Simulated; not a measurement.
Geometry optimisation: input, command and trajectory.

```yaml
crystal:
  lattice:
    - [4.3651388459, 0.0, 0.0]
    - [-2.182569423, 3.7803211316, 0.0]
    - [0.0, 0.0, 7.1729011257]
  atoms:
    - { symbol: In, position: [0.6666666667, 0.3333333333, 0.5004906677] }
    - { symbol: In, position: [0.3333333333, 0.6666666667, 0.0004906677] }
    - { symbol: As, position: [0.6666666667, 0.3333333333, 0.8750093323] }
    - { symbol: As, position: [0.3333333333, 0.6666666667, 0.3750093323] }
basis:
  ecutwfc: 420
kpoints:
  mp_grid: { grid: [12, 12, 6] }
hamiltonian:
  xc: pbe
  dispersion: d3bj
scf:
  occupations: { method: gaussian, width: 0.1 }
output:
  forces: true
  stress: true
  eigenvalues: true
  write_density: true
  write_potential: true
  elf: true
  volumetric_format: npy
relax:
  adjacent_minimum: "off"
  f_tol: 0.005
  max_steps: 50
  cell: { stress_tol: 0.05 }
```

```bash
dft run input.yaml --threads 1 --pin off --max-ram 2560MiB --backend cpu --events-out ev --progress --plain --runs-dir out
```

The calculation used an electronic-structure code, DFT PBE+D3(BJ), scalar-relativistic, plane waves, PAW.

Of 5 frames 5 are shown, positions in Å and forces in eV/Å; the SCF threshold varies from step to step. Steps run on the plane waves of an earlier cell, with a Pulay correction in the pressure. The basis is chosen afresh for the last frame, the zero of the energies, and at times for earlier ones too; energy and pressure step there, also at an unchanged geometry.

```xyz
4
Lattice="4.3651 0.0000 0.0000 -2.1826 3.7803 0.0000 0.0000 0.0000 7.1729" Properties=species:S:1:pos:R:3:forces:R:3 pbc="T T T" step=1 free_energy_over_end_meV_per_atom=6.22 pressure_GPa=-1.80
In    2.1826    1.2601    3.5900    0.0000    0.0000    0.0025
In    0.0000    2.5202    0.0035    0.0000    0.0000    0.0025
As    2.1826    1.2601    6.2764    0.0000    0.0000   -0.0025
As    0.0000    2.5202    2.6899    0.0000    0.0000   -0.0025
4
Lattice="4.2818 0.0000 0.0000 -2.1409 3.7082 0.0000 0.0000 0.0000 7.0426" Properties=species:S:1:pos:R:3:forces:R:3 pbc="T T T" step=2 free_energy_over_end_meV_per_atom=1.66 pressure_GPa=1.14
In    2.1409    1.2361    3.5266    0.0000    0.0000   -0.0022
In    0.0000    2.4721    0.0053    0.0000    0.0000   -0.0022
As    2.1409    1.2361    6.1605    0.0000    0.0000    0.0022
As    0.0000    2.4721    2.6392    0.0000    0.0000    0.0022
4
Lattice="4.3121 0.0000 0.0000 -2.1561 3.7344 0.0000 0.0000 0.0000 7.0956" Properties=species:S:1:pos:R:3:forces:R:3 pbc="T T T" step=3 free_energy_over_end_meV_per_atom=-0.19 pressure_GPa=-0.08
In    2.1561    1.2448    3.5530    0.0000    0.0000   -0.0014
In    0.0000    2.4896    0.0052    0.0000    0.0000   -0.0014
As    2.1561    1.2448    6.2071    0.0000    0.0000    0.0014
As    0.0000    2.4896    2.6592    0.0000    0.0000    0.0014
4
Lattice="4.3106 0.0000 0.0000 -2.1553 3.7331 0.0000 0.0000 0.0000 7.0909" Properties=species:S:1:pos:R:3:forces:R:3 pbc="T T T" step=4 free_energy_over_end_meV_per_atom=-0.21 pressure_GPa=0.00
In    2.1553    1.2444    3.5503    0.0000    0.0000    0.0006
In    0.0000    2.4887    0.0049    0.0000    0.0000    0.0006
As    2.1553    1.2444    6.2032    0.0000    0.0000   -0.0006
As    0.0000    2.4887    2.6578    0.0000    0.0000   -0.0006
4
Lattice="4.3106 0.0000 0.0000 -2.1553 3.7331 0.0000 0.0000 0.0000 7.0909" Properties=species:S:1:pos:R:3:forces:R:3 pbc="T T T" step=5 free_energy_over_end_meV_per_atom=0.00 pressure_GPa=0.00
In    2.1553    1.2444    3.5503    0.0000    0.0000    0.0006
In    0.0000    2.4887    0.0049    0.0000    0.0000    0.0006
As    2.1553    1.2444    6.2032    0.0000    0.0000   -0.0006
As    0.0000    2.4887    2.6578    0.0000    0.0000   -0.0006
```

Time: 100 s on 1 thread of Intel(R) Xeon(R) Platinum 8488C (Sapphire Rapids), with other jobs on the host, peak memory 0.59 GiB.